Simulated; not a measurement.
**InP: P interstitial**

All numbers below come from DFT PBE, scalar-relativistic, plane waves, PAW. Settings: 420 eV cutoff, 2×2×2 k-mesh, shifted by half a step, Gaussian smearing of 0.01 eV, collinear spin in charge 0, +2 alone.

Host crystal, relaxed:

```yaml
crystal:
  lattice:
    - [4.20628, 0.00000, 0.00000]
    - [-2.10314, 3.64274, 0.00000]
    - [0.00000, 0.00000, 6.90505]
  atoms:
    - { symbol: In, position: [0.66667, 0.33333, 0.50017] }
    - { symbol: In, position: [0.33333, 0.66667, 0.00017] }
    - { symbol: P, position: [0.66667, 0.33333, 0.87483] }
    - { symbol: P, position: [0.33333, 0.66667, 0.37483] }
```

Supercell of 48 atoms, rows in host cell vectors: 0 2 -1; 2 0 -1; -2 -2 -1. Atoms relax at the host's cell, keeping the symmetry that the supercell leaves at the site. The cell is small, so energies carry finite-size errors of tenths of an eV. The host's Kohn–Sham gap is 0.50 eV.

Defect: P interstitial, charge +2.

Command:

```bash
dft run input.yaml --threads 4 --pin off --max-ram 10240MiB --backend cpu --events-out ev --progress --plain --runs-dir out
```

The input:

```yaml
crystal:
  lattice:
    - [-4.2062756311, 7.2854831037, -6.905050051]
    - [8.4125512622, 0.0, -6.905050051]
    - [-4.2062756311, -7.2854831037, -6.905050051]
  atoms:
    - { symbol: In, position: [1.0004433642, 0.168096516, 0.328873995] }
    - { symbol: In, position: [0.6651159296, 0.3367090815, 0.4971134676] }
    - { symbol: In, position: [0.328873995, 1.0004433642, 0.168096516] }
    - { symbol: In, position: [0.1667554484, 0.831442006, 0.4986611228] }
    - { symbol: In, position: [0.831442006, 0.4986611228, 0.1667554484] }
    - { symbol: In, position: [0.4971134676, 0.6651159296, 0.3367090815] }
    - { symbol: In, position: [0.168096516, 0.328873995, 1.0004433642] }
    - { symbol: In, position: [0.8278653477, 1.0093299797, 0.6456310424], spin: 0.143 }
    - { symbol: In, position: [0.4986611228, 0.1667554484, 0.831442006] }
    - { symbol: In, position: [1.0093299797, 0.6456310424, 0.8278653477], spin: 0.143 }
    - { symbol: In, position: [0.6456310424, 0.8278653477, 1.0093299797], spin: 0.143 }
    - { symbol: In, position: [0.3367090815, 0.4971134676, 0.6651159296] }
    - { symbol: In, position: [0.3338177326, 0.1668805615, 0.4988021211] }
    - { symbol: In, position: [1.0028090216, 0.331099519, 0.6662416708] }
    - { symbol: In, position: [0.6662416708, 1.0028090216, 0.331099519] }
    - { symbol: In, position: [0.4996115617, 0.8350307828, 0.6670182103] }
    - { symbol: In, position: [0.1668805615, 0.4988021211, 0.3338177326] }
    - { symbol: In, position: [0.8350307828, 0.6670182103, 0.4996115617] }
    - { symbol: In, position: [0.4988021211, 0.3338177326, 0.1668805615] }
    - { symbol: In, position: [0.170039238, 1.0016728902, 0.8350136211] }
    - { symbol: In, position: [0.8350136211, 0.170039238, 1.0016728902] }
    - { symbol: In, position: [0.331099519, 0.6662416708, 1.0028090216] }
    - { symbol: In, position: [1.0016728902, 0.8350136211, 0.170039238] }
    - { symbol: In, position: [0.6670182103, 0.4996115617, 0.8350307828] }
    - { symbol: P, position: [0.8746628183, 0.0420997167, 0.2078196821] }
    - { symbol: P, position: [0.5414327137, 0.2096600196, 0.374489851] }
    - { symbol: P, position: [0.2078196821, 0.8746628183, 0.0420997167] }
    - { symbol: P, position: [0.0427788861, 0.7067567217, 0.3762950473] }
    - { symbol: P, position: [0.7067567217, 0.3762950473, 0.0427788861] }
    - { symbol: P, position: [0.374489851, 0.5414327137, 0.2096600196] }
    - { symbol: P, position: [0.0420997167, 0.2078196821, 0.8746628183] }
    - { symbol: P, position: [0.7057222299, 0.8738022177, 0.5369125999] }
    - { symbol: P, position: [0.3762950473, 0.0427788861, 0.7067567217] }
    - { symbol: P, position: [0.8738022177, 0.5369125999, 0.7057222299] }
    - { symbol: P, position: [0.5369125999, 0.7057222299, 0.8738022177] }
    - { symbol: P, position: [0.2096600196, 0.374489851, 0.5414327137] }
    - { symbol: P, position: [0.2061289559, 0.0422748657, 0.3768979189] }
    - { symbol: P, position: [0.8762914643, 0.2164459022, 0.5346914307] }
    - { symbol: P, position: [0.5346914307, 0.8762914643, 0.2164459022] }
    - { symbol: P, position: [0.3744057727, 0.7081564754, 0.5451293391] }
    - { symbol: P, position: [0.0422748657, 0.3768979189, 0.2061289559] }
    - { symbol: P, position: [0.7081564754, 0.5451293391, 0.3744057727] }
    - { symbol: P, position: [0.3768979189, 0.2061289559, 0.0422748657] }
    - { symbol: P, position: [0.0417317323, 0.8777412053, 0.7147127119], spin: 0.143 }
    - { symbol: P, position: [0.7147127119, 0.0417317323, 0.8777412053], spin: 0.143 }
    - { symbol: P, position: [0.2164459022, 0.5346914307, 0.8762914643] }
    - { symbol: P, position: [0.8777412053, 0.7147127119, 0.0417317323], spin: 0.143 }
    - { symbol: P, position: [0.5451293391, 0.3744057727, 0.7081564754] }
    - { symbol: P, position: [0.8660203469, 0.8660203469, 0.8660203469], spin: 0.143 }
  host:
    lattice:
      - [4.2062756311, 0.0, 0.0]
      - [-2.1031378155, 3.6427415518, 0.0]
      - [0.0, 0.0, 6.905050051]
    atoms:
      - { symbol: In, position: [0.6666666667, 0.3333333333, 0.5001684391] }
      - { symbol: In, position: [0.3333333333, 0.6666666667, 0.0001684391] }
      - { symbol: P, position: [0.6666666667, 0.3333333333, 0.8748325609] }
      - { symbol: P, position: [0.3333333333, 0.6666666667, 0.3748325609] }
total_charge: 2
basis:
  ecutwfc: 420
  xc_grid: 2
kpoints:
  mp_grid: { grid: [2, 2, 2], shift: [0.5, 0.5, 0.5] }
hamiltonian:
  xc: pbe
scf:
  occupations: { method: gaussian, width: 0.01 }
output:
  forces: true
  stress: false
  eigenvalues: true
  populations: true
  charged_corrections:
    defect_position: [0.85714286, 0.85714286, 0.85714286]
    epsilon: [[13.8954, 0.0, 0.0], [0.0, 13.8954, 0.0], [0.0, 0.0, 14.9064]]
magnetization:
  spin_polarized: true
relax:
  adjacent_minimum: "off"
  f_tol: 0.025
  max_steps: 45
```

From the output:

```
Warning: RAYON_NUM_THREADS=4 ignored (pool sized by the plan → 4); use --threads N
Crystal: 49 atoms, lattice volume = 1269.621 Å³
Basis set: ecut = 420 eV, 24803 PW (Γ), exchange–correlation on 150×150×150 points (8 copies of the dense FFT grid, shifted against one another)
Bands: 268, of which v1, the nominal top of the filled ones, is band 218 counted from 1 (217 counted from 0)
Symmetry: 3 space group operations
Space group: R3 (ITA 146), of the structure as read, at distance tolerance 1.1e-4 Å
k-points: 2 of 8 (time reversal used)
relax step   1: F+E_penalty+E_count = -153262.62069090 eV  Δ(F+E_penalty+E_count) = +0.000e0 eV  max|allowed force component| = 5.287e-1 eV/Å  Δτ_max = 0.0000 Å
relax step   2: F+E_penalty+E_count = -153262.76048051 eV  Δ(F+E_penalty+E_count) = -1.398e-1 eV  max|allowed force component| = 6.446e-1 eV/Å  Δτ_max = 0.0831 Å
relax step   3: F+E_penalty+E_count = -153262.88935231 eV  Δ(F+E_penalty+E_count) = -1.289e-1 eV  max|allowed force component| = 3.873e-1 eV/Å  Δτ_max = 0.1956 Å
relax step   4: F+E_penalty+E_count = -153262.98136901 eV  Δ(F+E_penalty+E_count) = -9.202e-2 eV  max|allowed force component| = 1.635e-1 eV/Å  Δτ_max = 0.1929 Å
relax step   5: F+E_penalty+E_count = -153263.00592283 eV  Δ(F+E_penalty+E_count) = -2.455e-2 eV  max|allowed force component| = 6.642e-2 eV/Å  Δτ_max = 0.1585 Å
relax step   6: F+E_penalty+E_count = -153263.01132484 eV  Δ(F+E_penalty+E_count) = -5.402e-3 eV  max|allowed force component| = 2.449e-2 eV/Å  Δτ_max = 0.0240 Å
relax step   7: F+E_penalty+E_count = -153263.01132499 eV  Δ(F+E_penalty+E_count) = -1.501e-7 eV  max|allowed force component| = 2.452e-2 eV/Å  Δτ_max = 0.0000 Å
relax step   8: F+E_penalty+E_count = -153263.01253467 eV  Δ(F+E_penalty+E_count) = -1.210e-3 eV  max|allowed force component| = 1.263e-2 eV/Å  Δτ_max = 0.0220 Å
SCF converged after 6 iterations
Free energy (F): -153263.012535 eV
E sigma→0 (E₀):  -153263.012535 eV
Fermi energy:    7.126650 eV
```

The relaxation gained 0.39 eV in 8 steps. Time: 15 min on 4 threads of Intel(R) Xeon(R) Processor @ 2.50GHz (Skylake/Cascade Lake) (shared host), peak memory 5.8 GiB.